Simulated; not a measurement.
Input and command of a calculation (plane waves; scalar-relativistic PAW potentials unless the input names others):

```yaml
crystal:
  lattice:
    - [-3.1305140561, 3.1305140561, 2.4851782281]
    - [3.1305140561, -3.1305140561, 2.4851782281]
    - [3.1305140561, 3.1305140561, -2.4851782281]
  atoms:
    - { symbol: Zr, position: [0.1608231541, 0.6608231541, 0.8216463082] }
    - { symbol: Zr, position: [0.6608231541, 0.8391768459, 0.5] }
    - { symbol: Zr, position: [0.8391768459, 0.3391768459, 0.1783536918] }
    - { symbol: Zr, position: [0.3391768459, 0.1608231541, 0.5] }
    - { symbol: Ni, position: [0.75, 0.75, 0.0] }
    - { symbol: Ni, position: [0.25, 0.25, 0.0] }
kpoints:
  mp_grid: { grid: [10, 10, 10] }
hamiltonian:
  xc: pbe
scf:
  occupations: { method: gaussian, width: 0.1 }
  eigensolver: { kind: davidson }
output:
  forces: true
  eigenvalues: true
  stress: true
accuracy: high
```

```bash
dft run input.yaml --threads 1 --pin off --max-ram 2560MiB --backend cpu --events-out ev --progress --plain --runs-dir out
```

Abridged log:
```
Basis set: ecut = 420 eV, 1921 PW (Γ), exchange–correlation on 80×80×80 points (8 copies of the dense FFT grid, shifted against one another)
Bands: 51, of which v1, the nominal top of the filled ones, is band 42 counted from 1 (41 counted from 0)
Symmetry: 16 space group operations
k-points: 102 of 1000
SCF iter   1: F=—  HF=-28416.094786 eV  |F-HF|=—  |Δ(HF+E_count)|=         —  Δρ=6.89e-3  dr2=2.37e-2  ethr=1.77e-3  ⟨swp⟩=5.8  Hψ=23054  notcnv=0
SCF iter   2: F=—  HF=-28416.097671 eV  |F-HF|=—  |Δ(HF+E_count)|=   2.89e-3  Δρ=2.94e-3  dr2=5.09e-3  ethr=2.82e-5  ⟨swp⟩=3.8  Hψ=12727  notcnv=0  defer=7
SCF iter   3: F=—  HF=-28416.097732 eV  |F-HF|=—  |Δ(HF+E_count)|=   6.11e-5  Δρ=1.47e-3  dr2=1.42e-3  ethr=6.06e-6  ⟨swp⟩=2.2  Hψ=9593  notcnv=0  defer=2
SCF iter   4: F=—  HF=-28416.097722 eV  |F-HF|=—  |Δ(HF+E_count)|=   1.06e-5  Δρ=3.40e-4  dr2=8.57e-5  ethr=1.00e-7  ⟨swp⟩=3.8  Hψ=22132  notcnv=0  defer=3
SCF iter   5: F=—  HF=-28416.097720 eV  |F-HF|=—  |Δ(HF+E_count)|=   1.65e-6  Δρ=1.11e-4  dr2=9.20e-6  ethr=1.00e-7  ⟨swp⟩=2.1  Hψ=9564  notcnv=0  defer=3
SCF iter   6: F=—  HF=-28416.097720 eV  |F-HF|=—  |Δ(HF+E_count)|=   4.83e-8  Δρ=1.39e-5  dr2=1.77e-7  ethr=1.10e-8  ⟨swp⟩=3.9  Hψ=11162  notcnv=0  defer=1
SCF iter   7: F=—  HF=-28416.097720 eV  |F-HF|=—  |Δ(HF+E_count)|=   1.45e-9  Δρ=1.03e-5  dr2=1.02e-7  ethr=2.10e-10  ⟨swp⟩=4.5  Hψ=14819  notcnv=0
SCF iter   8: F=-28416.097720 eV  HF=-28416.097720 eV  |F-HF|=2.69e-8  |Δ(HF+E_count)|=   2.61e-9  Δρ=5.70e-6  dr2=2.28e-8  ethr=1.22e-10  ⟨swp⟩=2.0  Hψ=9553  notcnv=0
SCF iter   9: F=—  HF=-28416.097720 eV  |F-HF|=—  |Δ(HF+E_count)|=   2.11e-9  Δρ=1.79e-6  dr2=2.10e-9  ethr=2.72e-11  ⟨swp⟩=2.9  Hψ=9728  notcnv=0
SCF iter  10: F=—  HF=-28416.097720 eV  |F-HF|=—  |Δ(HF+E_count)|=  2.04e-10  Δρ=4.53e-7  dr2=2.31e-10  ethr=2.50e-12  ⟨swp⟩=4.2  Hψ=12352  notcnv=0
SCF iter  11: F=-28416.097720 eV  HF=-28416.097720 eV  |F-HF|=5.82e-11  |Δ(HF+E_count)|=    0.00e0  Δρ=2.52e-7  dr2=6.77e-11  ethr=1.81e-12 (applied; sched 1.00e-12)  ⟨swp⟩=2.0  Hψ=9557  notcnv=0
SCF 1 converged in 11 iterations: F = -28416.097720 eV  dr2 = 6.77e-11
  Residual-converged pass: ⟨swp⟩=3.2  Hψ=13083  notcnv=0  max |occ|·‖R‖ = 1.9e-7 eV (tolerance 1.9e-7 eV) dr2=6.22e-11  dr2_onsite=1.70e-11  max |Δocc| = 8.4e-8
SCF converged after 11 iterations
Free energy (F): -28416.097720 eV
Harris-Foulkes:  -28416.097720 eV  (|F-HF|=5.82e-11)
Internal energy: -28416.068872 eV  (E = F + TS)
E sigma→0 (E₀):  -28416.083296 eV
Entropy (-TS):   -0.028848 eV (-4.808 meV/atom)
Fermi energy:    17.642828 eV
--- Forces (eV/Å), atoms counted from 1 ---
  atom   1  Zr     0.00108039     0.00108039     0.00000000
  atom   2  Zr    -0.00108039     0.00108039     0.00000000
  atom   3  Zr    -0.00108039    -0.00108039     0.00000000
  atom   4  Zr     0.00108039    -0.00108039     0.00000000
  atom   5  Ni     0.00000000     0.00000000     0.00000000
  atom   6  Ni     0.00000000     0.00000000     0.00000000
--- Stress (GPa, compression-positive) ---
       19.402247       0.000000       0.000000
        0.000000      19.402247       0.000000
        0.000000       0.000000      19.371702
  P = ⅓ Tr σ = 19.3921 GPa (193.921 kbar)
```

Apart from outputs, empty bands and the relaxation, which only the reference makes, the input differs from a reference run on usual settings in scf.eigensolver.kind: not typed → "davidson"; accuracy: not typed → "high"; basis.ecutwfc: 420 → not typed. The reference, at the same geometry, ended its own course with pressure 19.39 GPa, largest force 0.002 eV/Å, no gap on the mesh. This run converged in 11 SCF iterations with an energy at zero smearing within 0.01 meV/atom of the reference's, pressure 19.39 GPa, largest force 0.002 eV/Å, no gap on the mesh.

Of two timed runs behind this (inputs of 6 atoms), the shorter needed 40 s of wall time and the longer 1.9 min, on one thread (processor not recorded). Of these: PBE fixed-volume relaxation, 1.9 min. The program was a development build.
